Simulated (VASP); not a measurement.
# Mg2Sn (Fm-3m) in VASP: notebook

The runs below take Mg2Sn through relaxation of cell and atoms, with PBE.

Everything below comes from runs of VASP 6.6.1. Logs are shortened: lines on timing, memory, paths and dates and some standing lists are left out, and cuts for length are marked.

**1. The crystal as given**

It takes space group Fm-3m (No. 225, cubic). The conventional cell has a = 6.739 Å, b = 6.739 Å, c = 6.739 Å, α = 90.00°, β = 90.00°, γ = 90.00°. Around Mg (site symmetry -43m) lie 4 Sn at 2.92 Å. Around Sn (site symmetry m-3m) lie 8 Mg at 2.92 Å.

**2. Relaxation of cell and atoms, PBE**

INCAR

```
SYSTEM = Mg2Sn
PREC = Accurate
ENCUT = 520
EDIFF = 1E-6
ISMEAR = 0
SIGMA = 0.1
LREAL = .FALSE.
LASPH = .TRUE.
NELM = 120
ALGO = Normal
ISIF = 3
LWAVE = .FALSE.
LCHARG = .FALSE.
GGA = PE
IBRION = 2
NSW = 90
EDIFFG = -0.01
```

KPOINTS

```
Automatic mesh
0
G
  9 9 9
  0 0 0
```

POSCAR

```
Mg2Sn
1.0
    0.0000000000      3.3695000000      3.3695000000
    3.3695000000      0.0000000000      3.3695000000
    3.3695000000      3.3695000000      0.0000000000
Mg Sn
2 1
Direct
    0.2500000000      0.2500000000      0.2500000000
    0.7500000000      0.7500000000      0.7500000000
    0.0000000000      0.0000000000      0.0000000000
```

Potentials or basis: VASP PAW PBE potentials, release 64 (Mg, Sn_d).

Launch:

```
cat potpaw_PBE.64/Mg/POTCAR potpaw_PBE.64/Sn_d/POTCAR > POTCAR
mpirun -np 1 vasp_std > vasp.out
```

OUTCAR:

```text
SYSTEM = Mg2Sn
   PREC = Accurate
   ENCUT = 520
   EDIFF = 1E-6
   ISMEAR = 0
   LREAL = .FALSE.
   LASPH = .TRUE.
   NELM = 120
   ISIF = 3
   GGA = PE
   IBRION = 2
   NSW = 90
   EDIFFG = -0.01

 ion  position               nearest neighbor table
   1  0.250  0.250  0.250-   3 2.92   3 2.92   3 2.92   3 2.92   2 3.37   2 3.37   2 3.37   2 3.37
                             2 3.37   2 3.37
   2  0.750  0.750  0.750-   3 2.92   3 2.92   3 2.92   3 2.92   1 3.37   1 3.37   1 3.37   1 3.37
                             1 3.37   1 3.37
   3  0.000  0.000  0.000-   2 2.92   2 2.92   2 2.92   1 2.92   2 2.92   1 2.92   1 2.92   1 2.92

  LATTYP: Found a face centered cubic cell.
 ALAT       =     6.7390000000

  Lattice vectors:

 A1 = (   0.0000000000,   3.3695000000,   3.3695000000)
 A2 = (   3.3695000000,   0.0000000000,   3.3695000000)
 A3 = (   3.3695000000,   3.3695000000,   0.0000000000)

Analysis of symmetry for initial positions (statically):
=====================================================================
 Subroutine PRICEL returns:
 Original cell was already a primitive cell.

 Routine SETGRP: Setting up the symmetry group for a
 face centered cubic supercell.

 Subroutine GETGRP returns: Found 48 space group operations
 (whereof 48 operations were pure point group operations)
 out of a pool of 48 trial point group operations.

The static configuration has the point symmetry O_h .

Analysis of symmetry for dynamics (positions and initial velocities):
=====================================================================
 Subroutine PRICEL returns:
 Original cell was already a primitive cell.

 Routine SETGRP: Setting up the symmetry group for a
 face centered cubic supercell.

 Subroutine GETGRP returns: Found 48 space group operations
 (whereof 48 operations were pure point group operations)
 out of a pool of 48 trial point group operations.

The dynamic configuration has the point symmetry O_h .

 Subroutine INISYM returns: Found 48 space group operations
 (whereof 48 operations are pure point group operations),
 and found     1 'primitive' translations

----------------------------------------------------------------------------------------

                                     Primitive cell

  volume of cell :      76.5114

  direct lattice vectors                    reciprocal lattice vectors
     0.000000000  3.369500000  3.369500000    -0.148389969  0.148389969  0.148389969
     3.369500000  0.000000000  3.369500000     0.148389969 -0.148389969  0.148389969
     3.369500000  3.369500000  0.000000000     0.148389969  0.148389969 -0.148389969

  length of vectors
     4.765192598  4.765192598  4.765192598     0.257018965  0.257018965  0.257018965

  position of ions in fractional coordinates (direct lattice)
     0.250000000  0.250000000  0.250000000
     0.750000000  0.750000000  0.750000000
     0.000000000  0.000000000  0.000000000

  ion indices of the primitive-cell ions
   primitive index   ion index
                 1           1
                 2           2
                 3           3

----------------------------------------------------------------------------------------

 KPOINTS: Automatic mesh

Automatic generation of k-mesh.
 Grid dimensions read from file:
 generate k-points for:    9    9    9

 Generating k-lattice:

  Cartesian coordinates                     Fractional coordinates (reciprocal lattice)
    -0.016487774  0.016487774  0.016487774     0.111111111  0.000000000  0.000000000
     0.016487774 -0.016487774  0.016487774     0.000000000  0.111111111  0.000000000
     0.016487774  0.016487774 -0.016487774     0.000000000  0.000000000  0.111111111

  Length of vectors
     0.028557663  0.028557663  0.028557663

  Shift w.r.t. Gamma in fractional coordinates (k-lattice)
     0.000000000  0.000000000  0.000000000

 Subroutine IBZKPT returns following result:
 ===========================================

 Found     35 irreducible k-points:

 Following reciprocal coordinates:
            Coordinates               Weight
  0.000000  0.000000  0.000000      1.000000
  0.111111  0.000000  0.000000      8.000000
  0.222222  0.000000  0.000000      8.000000
  0.333333  0.000000  0.000000      8.000000
  0.444444  0.000000  0.000000      8.000000
  0.111111  0.111111  0.000000      6.000000
[... 16 lines left out ...]
 -0.333333  0.333333  0.000000     12.000000
  0.444444  0.444444  0.000000      6.000000
 [... further k-points ...]
   k-points           NKPTS =     35   k-points in BZ     NKDIM =     35   number of bands    NBANDS=     13
   number of dos      NEDOS =    301   number of ions     NIONS =      3
   total plane-waves  NPLWV =  46656
   dimension x,y,z NGX =    36 NGY =   36 NGZ =   36
   dimension x,y,z NGXF=    72 NGYF=   72 NGZF=   72
   ions per type =               2   1
   NGX,Y,Z   is equivalent  to a cutoff of  12.56, 12.56, 12.56 a.u.
   NGXF,Y,Z  is equivalent  to a cutoff of  25.12, 25.12, 25.12 a.u.
 SYSTEM =  Mg2Sn
   PREC   = accura    normal or accurate (medium, high low for compatibility)
   ISTART =      0    job   : 0-new  1-cont  2-samecut
   ICHARG =      2    charge: 1-file 2-atom 10-const
   ISPIN  =      1    spin polarized calculation?
   LNONCOLLINEAR =      F non collinear calculations
   LSORBIT =      F    spin-orbit coupling
   LASPH  =      T    aspherical Exc in radial PAW
   ENCUT  =  520.0 eV  38.22 Ry    6.18 a.u.   8.86  8.86  8.86*2*pi/ulx,y,z
   NELM   =    120;   NELMIN=  2; NELMDL= -5     # of ELM steps
   EDIFF  = 0.1E-05   stopping-criterion for ELM
   LREAL  =      F    real-space projection
   EDIFFG = -.1E-01   stopping-criterion for IOM
   NSW    =     90    number of steps for IOM
   IBRION =      2    ionic relax: 0-MD 1-quasi-New 2-CG
   NFREE  =      1    steps in history (QN), initial steepest desc. (CG)
   ISIF   =      3    stress and relaxation
   ISYM   =      2    0-nonsym 1-usesym 2-fastsym
   POTIM  = 0.5000    time-step for ionic-motion
   TEBEG  =    0.0;   TEEND  =   0.0 temperature during run
   PSTRESS=    0.0 pullay stress
   NELECT =      18.0000    total number of electrons
   NUPDOWN=      -1.0000    fix difference up-down
   EMIN   =  10.00;   EMAX   =-10.00  energy-range for DOS
   EFERMI =   0.00;   METHOD = LEGACY
   ISMEAR =     0;   SIGMA  =   0.10  broadening in eV -4-tet -1-fermi 0-gaus
   EFERMI_NEDOS =   21; number of points for ismear=-14 and -15
   IALGO  =     38    algorithm
   IMIX   =      4    mixing-type and parameters
     AMIX     =   0.40;   BMIX     =  1.00
     AMIX_MAG =   1.60;   BMIX_MAG =  1.00
  volume/ion in A,a.u.               =      25.50       172.11
  Fermi-wavevector in a.u.,A,eV,Ry     =   1.010625  1.909805 13.896497  1.021364
  Thomas-Fermi vector in A             =   2.143626
   LORBIT       =      0    0 simple, 1 ext, 2 COOP (PROOUT), +10 PAW based schemes
   GGA     = PE    functional components
   LHFCALC =     F    Hartree Fock is set to
   AEXX    =    0.0000 exact exchange contribution
   IVDW    =     0    specifies the selected vdW correction
   LEPSILON=     F    determine dielectric tensor
   LRPA    =     F    only Hartree local field effects (RPA)
 conjugate gradient relaxation of ions
 non-spin polarized calculation
 Gauss-broadening in eV      SIGMA  =   0.10
  energy-cutoff  :      520.00
  volume of cell :       76.51
 maximum number of plane-waves:      2085
   NGX = 17   NGY = 17   NGZ = 17

--------------------------------------- Ionic step        1  -------------------------------------------

 number of electron      18.0000008 magnetization

 Free energy of the ion-electron system (eV)
  ---------------------------------------------------
  ext. energy  EPLUGINS =         0.00000000
  ---------------------------------------------------
  free energy    TOTEN  =        -7.42260185 eV

  energy without entropy =       -7.42088794  energy(sigma->0) =       -7.42174490

------------------------ aborting loop because EDIFF is reached ----------------------------------------

  FORCE on cell =-STRESS in cart. coord.  units (eV):
  Direction    XX          YY          ZZ          XY          YZ          ZX
  --------------------------------------------------------------------------------------
  -------------------------------------------------------------------------------------
  Total        0.6718138      0.6718138      0.6718138      0.0000000     -0.0000000      0.0000000
  in kB       14.0680254     14.0680254     14.0680254      0.0000000     -0.0000000      0.0000000
  external PRESSURE =      14.0680254 kB  Pullay stress =       0.0000000 kB

 VOLUME and BASIS-vectors are now :
 -----------------------------------------------------------------------------
  energy-cutoff  :      520.00
  volume of cell :       76.51
      direct lattice vectors                 reciprocal lattice vectors
     0.000000000  3.369500000  3.369500000    -0.148389969  0.148389969  0.148389969
     3.369500000  0.000000000  3.369500000     0.148389969 -0.148389969  0.148389969
     3.369500000  3.369500000  0.000000000     0.148389969  0.148389969 -0.148389969

 POSITION                                       TOTAL-FORCE (eV/Angst)
 -----------------------------------------------------------------------------------
      1.68475      1.68475      1.68475        -0.000000     -0.000000     -0.000000
      5.05425      5.05425      5.05425         0.000000      0.000000      0.000000
      0.00000      0.00000      0.00000        -0.000000     -0.000000     -0.000000
 -----------------------------------------------------------------------------------
    total drift:                               -0.000000      0.000000     -0.000000

  FREE ENERGIE OF THE ION-ELECTRON SYSTEM (eV)
  ---------------------------------------------------
  free  energy   TOTEN  =        -7.4226018542 eV

  energy  without entropy=       -7.4208879362  energy(sigma->0) =       -7.42174490

--------------------------------------- Ionic step        2  -------------------------------------------

 number of electron      17.9999999 magnetization

 Free energy of the ion-electron system (eV)
  ---------------------------------------------------
  ext. energy  EPLUGINS =         0.00000000
  ---------------------------------------------------
  free energy    TOTEN  =        -7.43246598 eV

  energy without entropy =       -7.43067444  energy(sigma->0) =       -7.43157021

 E-fermi :   4.0661     XC(G=0):  -8.6783

 val. band max:        4.0090793130   @ k =  -0.1111   0.1111   0.0000
 cond. band min:       4.1235437049   @ k =   0.0000   0.0000   0.0000
 fundamental gap:      0.1144643918
 Fermi energy:         4.0661428511

 k-point     1 :       0.0000    0.0000    0.0000
  band No.  band energies     occupation
      1     -16.8433      2.00000
      2     -16.8433      2.00000
      3     -16.8433      2.00000
      4     -16.8070      2.00000
      5     -16.8070      2.00000
      6      -4.8843      2.00000
      7       4.1235      0.41692
      8       4.1235      0.41692
      9       4.1235      0.41692
     10       5.4136      0.00000
     11       6.2354      0.00000
     12       6.2354      0.00000
     13       6.2354      0.00000

 k-point     2 :       0.1111    0.0000    0.0000
  band No.  band energies     occupation
      1     -16.8432      2.00000
      2     -16.8429      2.00000
      3     -16.8429      2.00000
      4     -16.8070      2.00000
      5     -16.8070      2.00000
      6      -4.7865      2.00000
      7       3.0310      2.00000
      8       3.9698      1.82687
      9       3.9698      1.82686
     10       5.6021      0.00000
     11       6.4724      0.00000
[... 339 lines left out ...]
 k-point    24 :       0.4444    0.4444    0.0000
  band No.  band energies     occupation
      1     -16.8462      2.00000
      2     -16.8373      2.00000
      3     -16.8373      2.00000
      4     -16.8089      2.00000
      5     -16.8043      2.00000
      6      -3.2648      2.00000
      7      -0.2718      2.00000
      8       2.0892      2.00000
      9       2.0892      2.00000
     10       3.9665      1.84115
     11       4.3751      0.00001
     12      10.8175      0.00000
     13      10.8175      0.00000

 [... further k-points ...]

------------------------ aborting loop because EDIFF is reached ----------------------------------------

  FORCE on cell =-STRESS in cart. coord.  units (eV):
  Direction    XX          YY          ZZ          XY          YZ          ZX
  --------------------------------------------------------------------------------------
  -------------------------------------------------------------------------------------
  Total       -0.0195679     -0.0195679     -0.0195679      0.0000000      0.0000000     -0.0000000
  in kB       -0.3967595     -0.3967595     -0.3967595      0.0000000      0.0000000     -0.0000000
  external PRESSURE =      -0.3967595 kB  Pullay stress =       0.0000000 kB

 VOLUME and BASIS-vectors are now :
 -----------------------------------------------------------------------------
  energy-cutoff  :      520.00
  volume of cell :       79.02
      direct lattice vectors                 reciprocal lattice vectors
     0.000000000  3.405901924  3.405901924    -0.146803992  0.146803992  0.146803992
     3.405901924 -0.000000000  3.405901924     0.146803992 -0.146803992  0.146803992
     3.405901924  3.405901924 -0.000000000     0.146803992  0.146803992 -0.146803992

 POSITION                                       TOTAL-FORCE (eV/Angst)
 -----------------------------------------------------------------------------------
      1.70295      1.70295      1.70295        -0.000000      0.000000     -0.000000
      5.10885      5.10885      5.10885         0.000000     -0.000000      0.000000
      6.81180      3.40590      3.40590        -0.000000      0.000000     -0.000000
 -----------------------------------------------------------------------------------
    total drift:                                0.000000      0.000000      0.000000

  FREE ENERGIE OF THE ION-ELECTRON SYSTEM (eV)
  ---------------------------------------------------
  free  energy   TOTEN  =        -7.4324659812 eV

  energy  without entropy=       -7.4306744441  energy(sigma->0) =       -7.43157021

 reached required accuracy - stopping structural energy minimisation
```

It took 28 s on 1 thread of AMD EPYC 9R45 (Zen 5), shared host; peak memory 0.2 GiB.

What came out:

| Quantity | Value |
| --- | --- |
| Free energy | -7.4325 eV |
| Relaxed volume | 26.34 Å³/atom |
| Relaxed cell | a = 4.817 Å, b = 4.817 Å, c = 4.817 Å, α = 60.00°, β = 60.00°, γ = 60.00° |
| Space group after relaxing (to 0.05 Å) | Fm-3m (No. 225) |
| Energy gained by relaxing | 3.3 meV/atom |
| Ionic steps | 2 |
| Pressure after relaxing | 0.0 GPa |
| Band gap on the k mesh | none (metal or under the smearing width) |

The path:
| step | energy change (eV) | largest force (eV/Å) | pressure (GPa) | volume (Å³) |
| --- | --- | --- | --- | --- |
| 1 | 0.0000 | 0.0000 | 1.41 | 76.51 |
| 2 | -0.0099 | 0.0000 | -0.04 | 79.02 |

Final structure:
```
Mg Sn
1.0
     0.00000    3.40590    3.40590
     3.40590    0.00000    3.40590
     3.40590    3.40590    0.00000
Mg Sn
2 1
Direct
  0.25000 0.25000 0.25000
  0.75000 0.75000 0.75000
  0.00000 0.00000 0.00000
```

Caveat: this crystal is a semiconductor, whose small gap the functional closes, so the metal is an error of the method. PBE usually gives volumes a little too large and moduli too small.

(Part 1 of 2 ends here.)
